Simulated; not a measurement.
**Bi12PbO20: which input changes reach the field gradients?**

Cell: a measured structure from the Crystallography Open Database (COD), its atoms then relaxed with PBE in this cell.

```cif
data_Bi12PbO20
_symmetry_space_group_name_H-M 'I23'
_symmetry_Int_Tables_number 197
_cell_length_a 10.2920
_cell_length_b 10.2920
_cell_length_c 10.2920
_cell_angle_alpha 90.000
_cell_angle_beta 90.000
_cell_angle_gamma 90.000
loop_
_atom_site_label
_atom_site_type_symbol
_atom_site_symmetry_multiplicity
_atom_site_Wyckoff_symbol
_atom_site_fract_x
_atom_site_fract_y
_atom_site_fract_z
Bi Bi 24 f 0.1759 0.3212 0.0144
Pb Pb 2 a 0.0000 0.0000 0.0000
O14 O 8 c 0.1866 0.1866 0.1866
O18 O 24 f 0.1332 0.2469 0.4906
O30 O 8 c 0.3827 0.3827 0.3827
```

One atom of each set is listed; the run and its k-mesh use a cell of 33 atoms with edges of 8.91, 8.91, 8.91 Å.

Reference run. Method: Kohn–Sham DFT, PBE, plane waves and PAW, scalar-relativistic, 420 eV cutoff, Γ-centred 3×3×3 k-points, Fermi–Dirac smearing 0.02 eV.

It gives V_zz (10²¹ V/m²) Bi -50.1 (η 0.24), O30 10.27 (η 0.00), among others. Each of these runs changes the input as listed (caps on SCF iterations aside):

A. kpoints.mp_grid.grid: [3, 3, 3] → [2, 2, 2]
B. scf.occupations: {method: fermi_dirac, width: 0.02} → not typed

(1) How does each run end, and how far do the gradients move?

## Answers

(1) 

| run | Bi V_zz (η) | O30 V_zz (η) | largest change of a gradient tensor, all atoms | note |
| --- | --- | --- | --- | --- |
| A | -50.1 (0.24) | 10.26 (0.00) | 0.06 | converged; mesh coarser than the reference's |
| B | – | – | – | refused: `scf.occupations.method` is required: fixed only where the cell keeps a band gap throughout the run |

Run A moves a gradient tensor by up to 0.06, on Bi (V_zz from -50.1 to -50.1); against its own size the tensor moves most on O18 among sites above 0.3 (by 0.04, V_zz from 5.85 to 5.83). Run B holds no occupation method.

On the reference run: Spin–orbit coupling is left out, which by the program's warning shifts gradients at and beside Bi by some per cent, and by up to a factor of two. The database positions were far from equilibrium, so the relaxed structure may not be the compound's real one.
